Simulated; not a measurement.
Input and command of a calculation (plane waves; scalar-relativistic PAW potentials unless the input names others):

```yaml
crystal:
  lattice:
    - [3.534948, 0.0, 0.0]
    - [0.0, 3.534948, 0.0]
    - [0.0, 0.0, 6.8511456]
  atoms:
    - { symbol: Zr, position: [0.0, 0.5, 0.1900512272] }
    - { symbol: Zr, position: [0.5, 0.0, 0.8099487728] }
    - { symbol: S, position: [0.0, 0.5, 0.7124122008] }
    - { symbol: S, position: [0.5, 0.0, 0.2875877992] }
basis:
  ecutwfc: 420
kpoints:
  mp_grid: { grid: [12, 12, 8] }
hamiltonian:
  xc: pbe
scf:
  occupation: { method: gaussian, width: 0.1 }
  max_iter: 100
output:
  forces: true
  eigenvalues: true
  stress: true
```

```bash
dft run input.yaml --threads 1 --pin off --max-ram 1331MiB --backend cpu --events-out ev --progress --plain --runs-dir out
```

Question: Will this input run?

Answer: The program refuses it, because of a misspelt key (the key scf.occupations typed as occupation). With the key spelt rightly it is accepted.

Abridged log:
```
Error: YAML parse error: error: line 18 column 3: unknown field `occupation`, expected one of max_iter, algorithm, n_extra_bands, self_checks, convergence, lower_state_search, omitted_lower_state_checks, lower_solution_reach, mixing, occupations, eigensolver, initial_density, exx
  --> <input>:18:3
   |
16 |   xc: pbe
17 | scf:
18 |   occupation: { method: gaussian, width: 0.1 }
   |   ^ unknown field `occupation`, expected one of max_iter, algorithm, n_extra_bands, self_checks, convergence, lower_state_search, omitted_lower_state_checks, lower_solution_reach, mixing, occupations, eigensolver, initial_density, exx
19 |   max_iter: 100
20 | output:
   |
```